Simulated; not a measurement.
# SnSb: an axial (c/a) deformation path

An exercise on one series of results from a longer session: the logs are not shown, and one member is left open.

Computed with an electronic-structure code (DFT LDA, scalar-relativistic, plane waves, PAW, unless a step's input says otherwise).

### The structure to begin with

It takes space group R-3m (No. 166, trigonal). Conventional cell: a = 4.307 Å, b = 4.307 Å, c = 10.721 Å, α = 90.00°, β = 90.00°, γ = 120.00°. Sn (site symmetry -3m) is surrounded by 6 Sb at 3.06 Å. Around Sb (site symmetry -3m) lie 6 Sn at 3.06 Å.

As a file:

```
Sn Sb
1.0
     2.15341    1.24327    3.57375
    -2.15341    1.24327    3.57375
     0.00000   -2.48655    3.57375
Sn Sb
1 1
Direct
  0.00000 0.00000 0.00000
  0.50000 0.50000 0.50000
```

The structure comes from the Crystallography Open Database.

Set-up of the first run:

The input, input.yaml:

```yaml
crystal:
  lattice:
    - [2.153413929, 1.2432741116, 3.5737475825]
    - [-2.153413929, 1.2432741116, 3.5737475825]
    - [0.0, -2.4865482231, 3.5737475825]
  atoms:
    - { symbol: Sn, position: [0.0, 0.0, 0.0] }
    - { symbol: Sb, position: [0.5, 0.5, 0.5] }
basis:
  ecutwfc: 420
kpoints:
  mp_grid: { grid: [6, 6, 6] }
hamiltonian:
  xc: lda
scf:
  occupations: { method: gaussian, width: 0.1 }
output:
  forces: true
  stress: true
  eigenvalues: true
```

Among the steps run: Quick check of gap, pressure and forces; The undisturbed cell; ρ = 0.850; Point ρ = 1.200; ρ = 0.920; At ρ = 1.100.

One table of the session follows, with a row left open; its other results are not shown here.

Collected from the runs (energy zero: the undisturbed cell):

```
    ρ  ΔE (meV/atom)
0.850           31.7
0.920              ?
1.000            0.0
1.100           27.3
1.200           82.6
```

Q: Estimate the row for ρ = 0.920 from the others.

Worked estimate for «ΔE (meV/atom)». A straight line through the neighbours (0.850, 31.7) and (1.000, 0.0) gives 31.7 + (0.0 − 31.7) × (0.920 − 0.850) / (1.000 − 0.850) = 16.9; a parabola fitted to 3 rows on both sides gives 6.1.

The run gave: ΔE (meV/atom): 7.6. In «ΔE (meV/atom)» the line misses by +9.3 and the parabola by -1.5.

Timing: 6 of the runs behind this (LDA single point; inputs of 2 atoms) took 2 to 17 s of wall time each (median 16 s), on one thread (processor not recorded). The program was a development build.
